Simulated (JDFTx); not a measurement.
BaO:

```
Ba O
1.0
     0.00000    2.75000    2.75000
     2.75000    0.00000    2.75000
     2.75000    2.75000    0.00000
Ba O
1 1
Direct
  0.00000 0.00000 0.00000
  0.50000 0.50000 0.50000
```

Base run:

```yaml
Program: JDFTx 1.7.0 (patched build)
Functional: PBE
Potentials_or_basis: PseudoDojo-SR-PBE-0.5-standard with smoothed tails
Cutoff: 1143 eV
Density_cutoff: 9143 eV
k_mesh: 8 × 8 × 8
Occupations: fermi-dirac, width 0.05 eV
Spin: no spin polarisation
```

Its results: band gap on the k mesh 1.98 eV, direct; pressure 2.8 GPa.

Question: The run is repeated on the same cell with these changes: functional from PBE to HSE06; k mesh from 8 × 8 × 8 to 3 × 3 × 3. What comes out?

Answer: Band gap on the k mesh 3.91 eV, indirect (least direct gap 4.05 eV); pressure 1.5 GPa.

Several settings changed at once, so the effect can't be laid on one alone.

Caveats: some runs use coarse meshes; spin-orbit coupling is left out, which moves the levels of the heavy elements; the empty levels aren't tightly converged (some runs); this program's HSE differs a little from the usual definition (some runs); the hybrid runs on potentials with a model core (some runs); the potentials were made for another functional, which shifts forces and pressure (some runs); an odd mesh through Γ misses points on the zone boundary, where band edges often lie (some runs).

Wall times with 2 atoms in the input: PBE single point, 5 min on one thread of Arm Neoverse V1; HSE06 single point, 25 min on one thread of Arm Neoverse V2. Launch command: `jdftx -c 1 -i BaO.in -o BaO.out`. Each time covers all that its run computed. The hosts were shared with other jobs.
